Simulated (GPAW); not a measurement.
# CoSi2: relaxation of cell and atoms with PBEsol+D4

The system is CoSi2.

```xyz
3
Lattice="0.0000 2.6780 2.6780 2.6780 0.0000 2.6780 2.6780 2.6780 0.0000" Properties=species:S:1:pos:R:3 pbc="T T T"
Co    0.0000    0.0000    0.0000
Si    4.0170    4.0170    4.0170
Si    1.3390    1.3390    1.3390
```

```
Program             : GPAW 26.7.0
Task                : relaxation of cell and atoms
Functional          : PBEsol
Dispersion          : D4
Potentials or basis : PAW data sets generated in the run's folder for this functional
Cutoff              : 600 eV
Basis               : pw
k mesh              : 9 × 9 × 9
Occupations         : fermi-dirac, width 0.05 eV
Spin                : collinear spin, ferromagnetic start
Starting moments    : [2.0, 0.0, 0.0] μB
Maxiter             : 150
Optimizer           : BFGS
Fmax                : 0.02 eV/Å
Max steps           : 60
Convergence         : density=1e-05 forces=0.0001
```

```yaml
Relaxed_volume: 12.37 Å³/atom
Relaxed_cell: a = 3.744 Å, b = 3.744 Å, c = 3.744 Å, α = 60.00°, β = 60.00°, γ = 60.00°
Space_group_after_relaxing_to_0.05_Å: Fm-3m (No. 225)
Energy_gained_by_relaxing: 7.8 meV/atom
Ionic_steps: 4
Pressure_after_relaxing: 0.0 GPa
Band_gap_on_the_k_mesh: none (metal or under the smearing width)
Net_moment: 0.00 μB per cell
Dispersion_energy_per_atom: -0.271 eV
```

The path:
```
step  energy change (eV)  largest force (eV/Å)  pressure (GPa)  volume (Å³)
   1              0.0000                0.0000           -6.51        38.41
   2             -0.0095                0.0000           -5.20        38.13
   3             -0.0233                0.0000            0.27        37.06
   4             -0.0234                0.0000           -0.01        37.11
```

Final structure:
```yaml
crystal:
  lattice:
    - [0.00000, 2.64739, 2.64739]
    - [2.64739, 0.00000, 2.64739]
    - [2.64739, 2.64739, 0.00000]
  atoms:
    - { symbol: Co, position: [0.00000, 0.00000, 0.00000] }
    - { symbol: Si, position: [0.75000, 0.75000, 0.75000] }
    - { symbol: Si, position: [0.25000, 0.25000, 0.25000] }
```

Levels at points of the mesh, in eV from the Fermi level:
Spin up:
| k point | band 6 | band 7 | band 8 | band 9 | band 10 | band 11 | band 12 | band 13 |
| --- | --- | --- | --- | --- | --- | --- | --- | --- |
| (0.00, 0.00, 0.00) | -1.98 | 1.16 | 3.44 | 3.44 | 3.44 | 3.64 | 3.64 | 3.64 |
Spin down:
```
           k point  band 5  band 6  band 7  band 8  band 9  band 10  band 11  band 12  band 13  band 14
(0.00, 0.00, 0.00)   -1.98   -1.98    1.16    3.44    3.44     3.44     3.64     3.64     3.64     5.85
```

Wall time 5.6 min on 1 thread of Arm Neoverse V2, on a shared host, peak memory 0.34 GiB.

Caveat: each step starts from the last one's moments, so a moment once lost doesn't come back; the starting moments collapsed, and a magnetic state may lie lower; the real-space grid changes only in steps as the cell moves; pairwise dispersion overbinds metals, which lowers pressure and volume.
